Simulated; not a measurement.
# Levels of theory for VCu3Se4 (P-43m)

All numbers come from an electronic-structure code. Calculated for a static, non-magnetic cell.

VCu3Se4 (P-43m) from a database of computed structures, relaxed with r2SCAN. V has 4 Se at 2.35 Å; Cu has 4 Se at 2.39 Å; Se has 1 V at 2.35 Å and 3 Cu at 2.39 Å.

Space group P-43m (No. 215). a = 5.581 Å, b = 5.581 Å, c = 5.581 Å, α = 90.00°, β = 90.00°, γ = 90.00°

| atom | site | symmetry | x | y | z |
| --- | --- | --- | --- | --- | --- |
| V | 1a | -43m | 0.0000 | 0.0000 | 0.0000 |
| Cu | 3d | -42.m | 0.0000 | 0.5000 | 0.0000 |
| Se | 4e | .3m | 0.2428 | 0.2428 | 0.2428 |

Relaxed lattice by functional, symmetry kept:
```json
{"functional": "PBE", "k mesh": "4×4×4", "a (Å)": "5.640", "volume (Å³/atom)": "22.42"}
{"functional": "r2SCAN", "k mesh": "4×4×4", "a (Å)": "5.581", "volume (Å³/atom)": "21.73"}
```

Band edges at fixed r2SCAN geometry:
```tsv
level	k mesh	gap (eV)	kind	edges	least direct gap (eV)	rough cost
PBE	6×6×6	0.84	indirect	R → X	1.20	90 core-seconds
PBE+SOC	6×6×6	0.82	indirect	R → X	1.20	8 core-minutes
r2SCAN	6×6×6	0.99	indirect	R → X	1.34	100 core-seconds
HSE06	4×4×4	1.73	indirect	R → X	2.01	15 core-minutes
PBE0	4×4×4	2.44	indirect	R → X	2.70	15 core-minutes
```
PBE, PBE+SOC: smearing of 0.02 eV; the others have fixed occupations.
Wave cutoffs: 420 eV, 500 eV (r2SCAN).
Costs come from shared machines and give only the order; PBE's includes the band path. The runs had 4 threads of Arm Neoverse V1, with other jobs on the host.

The HSE06 gap is indirect, 1.73 eV (R to X), below the direct gap of 2.01 eV at M. Spin-orbit coupling changes the PBE gap by -0.022 eV, to 0.82 eV; at Γ the threefold valence level splits into a fourfold and a twofold level 0.027 eV apart, the twofold one on top.

r2SCAN covers 17 % of the step from PBE to HSE06, while HSE06 needs about 9 times r2SCAN's rough cost (on a coarser mesh). Spin-orbit coupling moves PBE's least or direct gap by up to 0.022 eV, so it can be left out where a tenth of an eV counts. All these functionals give a gap of the same kind, indirect.

r2SCAN (ground state on 4×4×4): The electronic dielectric tensor ε∞ is 7.75 in all directions. Born charges, averaged over directions: V +1.12, Cu +0.22, Se -0.45 e.

Only the levels marked +SOC include spin-orbit coupling.
